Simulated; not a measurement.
A plane-wave DFT run (scalar-relativistic PAW potentials unless the input names others): input and command.

```yaml
crystal:
  lattice:
    - [-1.6346222921, 2.3180469486, 0.0]
    - [-1.6346222921, -2.3180469486, 0.0]
    - [0.0, 0.0, 17.7415446251]
  atoms:
    - { symbol: Ta, position: [0.5, 0.5, 0.1948907254] }
    - { symbol: Ta, position: [0.5, 0.5, 0.6878451157] }
    - { symbol: Ta, position: [1.0, 0.0, 0.0649713886] }
    - { symbol: Ta, position: [1.0, 0.0, 0.5579257789] }
    - { symbol: Ta, position: [0.5, 0.5, 0.9209608323] }
    - { symbol: Ta, position: [0.5, 0.5, 0.4280064421] }
    - { symbol: Ru, position: [1.0, 1.0, 0.804402974] }
    - { symbol: Ru, position: [1.0, 1.0, 0.3114485838] }
basis:
  ecutwfc: 420
kpoints:
  mp_grid: { grid: [17, 17, 3] }
hamiltonian:
  xc: pbesol
scf:
  occupations: { method: fixed }
  max_iter: 75
output:
  forces: true
  eigenvalues: true
  stress: true
```

```bash
dft run input.yaml --threads 2 --pin off --max-ram 5120MiB --backend cpu --events-out ev --progress --plain --runs-dir out
```

Abridged log:
```
Basis set: ecut = 420 eV, 2629 PW (Γ), exchange–correlation on 40×40×240 points (8 copies of the dense FFT grid, shifted against one another)
Bands: 66, of which v1, the nominal top of the filled ones, is band 55 counted from 1 (54 counted from 0)
Symmetry: 4 space group operations
k-points: 162 of 867 (time reversal used)
SCF iter   1: F=—  HF=-70472.020235 eV  |F-HF|=—  |Δ(HF+E_count)|=         —  Δρ=2.62e-2  dr2=3.87e0  ethr=1.77e-3  ⟨swp⟩=4.0  Hψ=30794  notcnv=0  defer=1306
SCF iter   2: F=—  HF=-70472.132880 eV  |F-HF|=—  |Δ(HF+E_count)|=   1.13e-1  Δρ=3.35e-2  dr2=1.25e1  ethr=1.77e-3  ⟨swp⟩=2.2  Hψ=15276  notcnv=0  defer=1342  recentre
SCF iter   3: F=—  HF=-70471.898512 eV  |F-HF|=—  |Δ(HF+E_count)|=   2.34e-1  Δρ=1.14e-2  dr2=2.10e0  ethr=1.77e-3  ⟨swp⟩=2.0  Hψ=13192  notcnv=0  defer=1331
SCF iter   4: F=—  HF=-70471.876794 eV  |F-HF|=—  |Δ(HF+E_count)|=   2.17e-2  Δρ=6.26e-3  dr2=2.34e-1  ethr=1.77e-3  ⟨swp⟩=1.0  Hψ=12264  notcnv=0  defer=819
SCF iter   5: F=—  HF=-70471.875475 eV  |F-HF|=—  |Δ(HF+E_count)|=   1.32e-3  Δρ=4.35e-3  dr2=5.12e-1  ethr=2.13e-4  ⟨swp⟩=1.0  Hψ=9907  notcnv=0  defer=836
SCF iter   6: F=—  HF=-70471.870860 eV  |F-HF|=—  |Δ(HF+E_count)|=   4.61e-3  Δρ=1.58e-3  dr2=5.72e-2  ethr=2.13e-4  ⟨swp⟩=1.0  Hψ=9888  notcnv=0  defer=822
SCF iter   7: F=—  HF=-70471.870387 eV  |F-HF|=—  |Δ(HF+E_count)|=   4.73e-4  Δρ=7.52e-4  dr2=1.31e-3  ethr=5.20e-5  ⟨swp⟩=1.0  Hψ=9872  notcnv=0  defer=822
SCF iter   8: F=—  HF=-70471.870388 eV  |F-HF|=—  |Δ(HF+E_count)|=   6.02e-7  Δρ=6.56e-4  dr2=6.53e-3  ethr=1.19e-6  ⟨swp⟩=1.8  Hψ=10714  notcnv=0  defer=831
SCF iter   9: F=—  HF=-70471.870344 eV  |F-HF|=—  |Δ(HF+E_count)|=   4.41e-5  Δρ=4.09e-4  dr2=4.10e-3  ethr=1.19e-6  ⟨swp⟩=1.0  Hψ=9878  notcnv=0  defer=822
SCF iter  10: F=—  HF=-70471.870326 eV  |F-HF|=—  |Δ(HF+E_count)|=   1.79e-5  Δρ=7.25e-5  dr2=1.11e-5  ethr=1.19e-6  ⟨swp⟩=1.0  Hψ=9872  notcnv=0  defer=820
SCF iter  11: F=—  HF=-70471.870272 eV  |F-HF|=—  |Δ(HF+E_count)|=   5.34e-5  Δρ=5.20e-5  dr2=3.57e-5  ethr=1.00e-8  ⟨swp⟩=1.0  Hψ=10210  notcnv=0  defer=820
SCF iter  12: F=—  HF=-70471.870272 eV  |F-HF|=—  |Δ(HF+E_count)|=   2.60e-7  Δρ=2.79e-5  dr2=1.07e-5  ethr=1.00e-8  ⟨swp⟩=1.0  Hψ=9880  notcnv=0  defer=820
SCF iter  13: F=—  HF=-70471.870272 eV  |F-HF|=—  |Δ(HF+E_count)|=   1.37e-7  Δρ=6.69e-6  dr2=8.64e-7  ethr=9.68e-9  ⟨swp⟩=1.0  Hψ=9872  notcnv=0  defer=820
SCF iter  14: F=—  HF=-70471.870272 eV  |F-HF|=—  |Δ(HF+E_count)|=   2.33e-9  Δρ=3.87e-6  dr2=3.44e-7  ethr=7.86e-10  ⟨swp⟩=1.0  Hψ=9872  notcnv=0  defer=820
SCF iter  15: F=-70471.870272 eV  HF=-70471.870272 eV  |F-HF|=1.80e-9  |Δ(HF+E_count)|=   3.78e-9  Δρ=1.59e-6  dr2=2.77e-9  ethr=9.09e-11  ⟨swp⟩=10.6  Hψ=49250  notcnv=0
SCF 1 converged in 15 iterations: F = -70471.870272 eV  dr2 = 2.77e-9
SCF converged after 15 iterations
Free energy (F): -70471.870272 eV
Harris-Foulkes:  -70471.870272 eV  (|F-HF|=1.80e-9)
Internal energy: -70471.870272 eV  (E = F + TS)
E sigma→0 (E₀):  -70471.870272 eV
Fermi energy:    21.152161 eV
--- Forces (eV/Å), atoms counted from 1 ---
  atom   1  Ta     0.00000000     0.00000000    -0.40359120
  atom   2  Ta     0.00000000     0.00000000     0.00348650
  atom   3  Ta     0.00000000     0.00000000    -0.72344079
  atom   4  Ta     0.00000000     0.00000000    -0.12476283
  atom   5  Ta     0.00000000     0.00000000     0.98937029
  atom   6  Ta     0.00000000     0.00000000     0.21876600
  atom   7  Ru     0.00000000     0.00000000     0.02795244
  atom   8  Ru     0.00000000     0.00000000     0.01222091
--- Stress (GPa, compression-positive) ---
        0.787558       0.000000       0.000000
        0.000000       0.854189       0.000000
        0.000000       0.000000      -5.329813
  P = ⅓ Tr σ = -1.2294 GPa (-12.294 kbar)
```

What is wrong with this input?

The fault is fixed occupations on a metal: they fill the same number of bands at every k-point, while the true filling differs from point to point (scf.occupations: {"method": "gaussian", "width": 0.15} → {"method": "fixed"}, the first being the value of the sound run). Setting it back cures it. The run converged all the same, with an energy at zero smearing 93.92 meV/atom above the reference's, pressure -1.23 GPa, largest force 0.989 eV/Å, no gap on the mesh, so convergence alone doesn't show that an input is right. A reference run from the same start on usual settings converged with pressure -2.44 GPa, largest force 0.967 eV/Å, no gap on the mesh.

Time: 46 s on 2 threads of Intel(R) Xeon(R) 6975P-C (Granite Rapids), with other jobs on the host, peak memory 1.2 GiB.